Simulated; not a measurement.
**LiPt: atom 1 (Li) and its images move by one cell vector b**

Theory: DFT, LDA, all-electron LAPW, scalar-relativistic.

Command: `dft run input.yaml --threads 4 --pin off --max-ram 4096MiB --backend cpu --events-out ev --progress --plain --runs-dir out` The run took 24 min on 4 threads of Arm Neoverse N1, with other jobs on the host, peak memory 2.1 GiB.

```yaml
crystal:
  lattice:
    - [2.746276649, 0.0, 0.0]
    - [-1.3731383245, 2.3783453438, 0.0]
    - [0.0, 0.0, 4.17046502]
  atoms:
    - { symbol: Li, position: [0.0, 0.0, 0.5] }
    - { symbol: Pt, position: [0.6666666667, 0.3333333333, 0.0] }
kpoints:
  mp_grid: { grid: [9, 9, 6] }
scf:
  occupations: { method: fermi_dirac, width: 0.05 }
hamiltonian:
  xc: lda
  pseudopotentials: { kind: all_electron, lapw: { basis_error: 0.001 } }
output:
  forces: true
neb:
  images: 3
  f_tol: 0.05
  max_iterations: 40
  relax_end_points: true
  final_atoms:
    - { symbol: Li, position: [0.0, 1.0, 0.5] }
    - { symbol: Pt, position: [0.6666666667, 0.3333333333, 0.0] }
```

Spin polarisation is left out, and whether a magnetic state lies lower isn't shown here.

Spin–orbit coupling is left out, though it moves levels of the heavy atoms by tenths of an eV or more.

Structure from Materials Project entry mp-11807 (possibly hypothetical).

Energies of the images in meV per cell, from the first image of the last iteration (-500882.3531 eV):

```json
{"iteration": "0", "image 0": "0", "image 1": "199", "image 2": "411", "image 3": "199", "image 4": "0"}
{"iteration": "1", "image 0": "0", "image 1": "122", "image 2": "188", "image 3": "122", "image 4": "0"}
{"iteration": "2", "image 0": "0", "image 1": "93", "image 2": "15", "image 3": "93", "image 4": "0"}
```

**Question.** Give the energy profile of the last iteration and its highest point.

**Answer.** 0, 93, 1, 93, 0 meV; the highest image, number 3, lies 93 meV over the first. All periodic images of the moving atoms move together, so this isn't the barrier of a lone defect. With so few images, further maxima between them can be missed.

**Question.** What are the positions (Å) and forces (eV/Å) of that image?

**Answer.** 
```
Li   -0.8612    1.8871    2.0852    -0.010  -0.005   0.000
Pt    1.2045    0.6895    0.0000     0.010   0.005   0.000
```
